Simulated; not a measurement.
Wanted: the native input for a run.

```
Task                : single point
Functional          : PBE0
Potentials or basis : built-in PAW
Cutoff              : 420 eV (not typed: the program's choice for these potentials)
k mesh              : 6 × 6 × 4
Occupations         : fermi-dirac, width 0.05 eV
Spin                : no spin polarisation
```

The system is TaSe2.

```
CELL_PARAMETERS angstrom
3.50985 0.00000 0.00000
-1.75492 3.03962 0.00000
0.00000 0.00000 6.59960
ATOMIC_POSITIONS crystal
Ta 0.00000 0.00000 0.00000
Se 0.33333 0.66667 0.24661
Se 0.66667 0.33333 0.75339
```

The cell is a database's computed one.

One way to write it, as run:

input

```
crystal:
  lattice:
    - [3.5098476785, 0.0, 0.0]
    - [-1.7549238393, 3.039617253, 0.0]
    - [0.0, 0.0, 6.59959885]
  atoms:
    - { symbol: Ta, position: [0.0, 0.0, 0.0] }
    - { symbol: Se, position: [0.3333333333, 0.6666666667, 0.24660727] }
    - { symbol: Se, position: [0.6666666667, 0.3333333333, 0.75339273] }
hamiltonian:
  xc: pbe0
  pseudopotentials: { kind: paw }
kpoints:
  mp_grid: { grid: [6, 6, 4] }
scf:
  occupations: { method: fermi_dirac, width: 0.05 }
output:
  forces: true
  stress: true
  eigenvalues: true
  write_density: true
  write_potential: true
  elf: true
  volumetric_format: npy
```

It gave:

```yaml
Pressure: -1.0 GPa
Largest_force: 0.055 eV/Å
Band_gap_on_the_k_mesh: none (metal or under the smearing width)
```

Caveat: this functional lacks dispersion, which binds the layers, so the pressure and a relaxed spacing across them are unreliable; the PAW data sets come from PBE, with cores solved anew for the run's functional, which leaves a small shift of forces and pressure; the thresholds are loose for stress.

Wall time 54 s on 1 × NVIDIA H100 80GB HBM3 with 2 threads of AMD EPYC 7R13 Processor (Zen 3), with other jobs on the host, peak memory 3 GiB.
